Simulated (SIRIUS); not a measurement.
A run of SIRIUS 7.12.0 is set up as follows.

.json

```json
import json, subprocess
import numpy as np
from ase import Atoms
from ase.io import read
from ase.calculators.calculator import Calculator, all_changes
from ase.units import Bohr, Hartree, GPa

class Sirius(Calculator):
    """Writes sirius.json, runs sirius.scf and reads out.json."""
    implemented_properties = ["energy", "free_energy", "forces", "stress", "magmom"]

    def __init__(self, config, files):
        super().__init__()
        self.config, self.files, self.calls = config, files, 0

    def calculate(self, atoms=None, properties=["energy"], system_changes=all_changes):
        super().calculate(atoms, properties, system_changes)
        symbols = atoms.get_chemical_symbols()
        types = list(dict.fromkeys(symbols))
        order = [i for t in types for i, s in enumerate(symbols) if s == t]
        frac = atoms.get_scaled_positions(wrap=False)
        m = atoms.get_initial_magnetic_moments()
        m = m if m.ndim == 2 else np.c_[0 * m, 0 * m, m]
        spin = self.config["parameters"]["num_mag_dims"] > 0
        rows = {t: [list(frac[i]) + (list(m[i]) if spin else []) for i in order if symbols[i] == t] for t in types}
        cell = {"lattice_vectors": (atoms.cell[:] / Bohr).tolist(), "atom_types": types, "atom_files": self.files, "atoms": rows}
        json.dump({**self.config, "unit_cell": cell}, open("sirius.json", "w"), indent=1)
        self.calls += 1
        with open(f"sirius_{self.calls:03d}.out", "w") as log:
            subprocess.run(["sirius.scf", "--input=sirius.json", "--output=out.json"], stdout=log, stderr=subprocess.STDOUT, check=True)
        gs = json.load(open("out.json"))["ground_state"]
        if not gs["converged"]:
            raise RuntimeError("SCF did not converge")
        self.results = {"energy": gs["energy"]["free"] * Hartree, "free_energy": gs["energy"]["free"] * Hartree}
        if "forces" in gs:
            f = np.zeros((len(atoms), 3))
            f[order] = np.array(gs["forces"]) * Hartree / Bohr
            self.results["forces"] = f
        if "stress" in gs:
            s = np.array(gs["stress"]) * Hartree / Bohr**3
            self.results["stress"] = s.flat[[0, 4, 8, 5, 2, 1]]
        if spin:
            self.results["magmom"] = gs["magnetisation"]["total"][2]

atoms = read("W.xyz")
atoms.set_initial_magnetic_moments([0.5])
config = {
    "control": {
        "processing_unit": 'cpu',
        "verbosity": 2,
        "num_bands_to_print": 14,
        "print_forces": True,
        "print_stress": True,
    },
    "parameters": {
        "electronic_structure_method": 'pseudopotential',
        "xc_functionals": ['XC_GGA_X_RPBE', 'XC_GGA_C_PBE'],
        "gk_cutoff": 8.4,
        "pw_cutoff": 16.8,
        "ngridk": [11, 11, 11],
        "shiftk": [0, 0, 0],
        "smearing": 'gaussian',
        "smearing_width": 0.0049979078,
        "num_bands": 14,
        "num_mag_dims": 1,
        "num_dft_iter": 100,
        "energy_tol": 1e-08,
        "density_tol": 1e-06,
        "hubbard_correction": True,
    },
    "iterative_solver": {
        "type": 'davidson',
        "min_tolerance": 1e-10,
    },
    "mixer": {
        "type": 'anderson',
        "beta": 0.5,
        "max_history": 8,
    },
    "settings": {
        "tol_ne": 1e-10,
        "smooth_initial_mag": True,
    },
    "hubbard": {
        "simplified": True,
        "subspace_method": 'full_orthogonalization',
        "local": [{'atom_type': 'W', 'n': 5, 'l': 2, 'U': 0.25724526, 'J': 0.0, 'total_initial_occupancy': 4}],
    },
}
dft = Sirius(config, {'W': 'W.json'})
atoms.calc = dft
results = {"symbols": atoms.get_chemical_symbols(), "cell": atoms.cell[:].tolist(), "frac": atoms.get_scaled_positions(wrap=False).tolist(), "steps": []}

def note():
    results["steps"].append({"energy": atoms.get_potential_energy(), "cell": atoms.cell[:].tolist(), "positions": atoms.positions.tolist(),
                             "forces": atoms.get_forces().tolist(), "stress": atoms.get_stress().tolist()})
    json.dump(results, open("results.json", "w"))

note()
print("free energy (eV):", round(atoms.get_potential_energy(), 6))
print("forces (eV/A):\n", atoms.get_forces().round(5))
print("stress (GPa, Voigt, tension positive):", (atoms.get_stress() / GPa).round(4))
json.dump(results, open("results.json", "w"))
```

The input W.xyz:

```xyz
1
Lattice="0.0000000000 2.0300000000 2.0300000000 2.0300000000 0.0000000000 2.0300000000 2.0300000000 2.0300000000 0.0000000000" Properties=species:S:1:pos:R:3 pbc="T T T"
W      0.0000000000      0.0000000000      0.0000000000
```

Potentials or basis: PseudoDojo 0.4.1 LDA standard (scalar relativistic).

The run is started by

```bash
$ upf_to_json W.upf
$ # the labels of the atomic orbitals (3D, 4S, ...) are then added to the .json files where the converter dropped them
$ OMP_NUM_THREADS=1 python run.py
```

Task: Estimate the absolute moment.

Result: 2.15 μB per cell.

Task: What does it give for the pressure?

Result: 32.3 GPa.

Eigenvalues of the final occupation matrices:
```
  site  spin  trace               eigenvalues
site 1     1   3.52  0.59 0.59 0.59 0.87 0.87
site 1     2   1.44  0.13 0.13 0.39 0.39 0.39
```

Caveat: the pressure on the cell as given is tens of GPa; the potentials were made for another functional, which shifts forces and pressure; the U is typed as a test and isn't derived for this compound. The state reached can hang on the start; a lower one may exist.

Timing: the RPBE+U single point behind this took 52 s (wall time) on one thread of Intel Xeon 6975P-C (Granite Rapids). The host was shared with other jobs, which can slow a run.
